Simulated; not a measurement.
SbAs, 2 atoms in the cell. Symmetry: R3m, No. 160, trigonal system. The conventional cell has a = 4.065 Å, b = 4.065 Å, c = 11.150 Å, α = 90.00°, β = 90.00°, γ = 120.00°. Around Sb (site symmetry 3m) lie 3 As at 2.73 Å. As (site symmetry 3m) has 3 Sb at 2.73 Å as nearest neighbours. The cell is a database's computed one.

```yaml
Program: an electronic-structure code
Task: relaxation of cell and atoms
Functional: B3LYP
Potentials_or_basis: built-in PAW
Cutoff: "420 eV (not typed: the program's choice for these potentials)"
k_mesh: 4 × 4 × 4
Occupations: fermi-dirac, width 0.05 eV
Spin: no spin polarisation
```

Potentials or basis: built-in PAW.

The run is started by

```sh
$ dft run input.yaml --threads 2 --pin off --max-ram 5632MiB --backend cpu --events-out ev --progress --plain --runs-dir out
```

Hardware: 2 threads of Intel(R) Xeon(R) Processor @ 2.50GHz (Skylake/Cascade Lake) (shared host).

Estimate the wall time of this run.

Wall time 5.3 min on 2 threads of Intel(R) Xeon(R) Processor @ 2.50GHz (Skylake/Cascade Lake), with other jobs on the host, peak memory 0.98 GiB. Counts: scf iterations 147, plane waves 1129, k points 13, bands 19, ion steps 8.
